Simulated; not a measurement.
The system is NbC (Niobocarbide).

```
CELL_PARAMETERS angstrom
0.00000 2.23455 2.23455
2.23455 0.00000 2.23455
2.23455 2.23455 0.00000
ATOMIC_POSITIONS crystal
Nb 0.00000 0.00000 0.00000
C 0.50000 0.50000 0.50000
```

Base run:

```yaml
Program: an electronic-structure code
Functional: PBEsol
Potentials_or_basis: all-electron LAPW, scalar-relativistic
Cutoff: 288 eV (chosen from the basis error)
Basis_error_allowed: 0.001 eV/atom
k_mesh: 10 × 10 × 10
Occupations: fermi-dirac, width 0.05 eV
Spin: no spin polarisation
```

Its results: pressure -4.2 GPa.

Q: After a change of settings the same cell gave: pressure 13.9 GPa. Which change was it?
A. functional from PBEsol to RPBE
B. functional from PBEsol to BLYP
C. functional from PBEsol to revPBE
D. functional from PBEsol to LDA

A: B.

BLYP binds less tightly than PBEsol, so the same cell stands under more pressure.

Run times: 6 timed runs behind this (inputs of 2 atoms) took 8.5 to 14 s of wall time each (median 12 s), on one thread of Arm Neoverse V1. The hosts were shared, so the times are rough. The program was a development build.
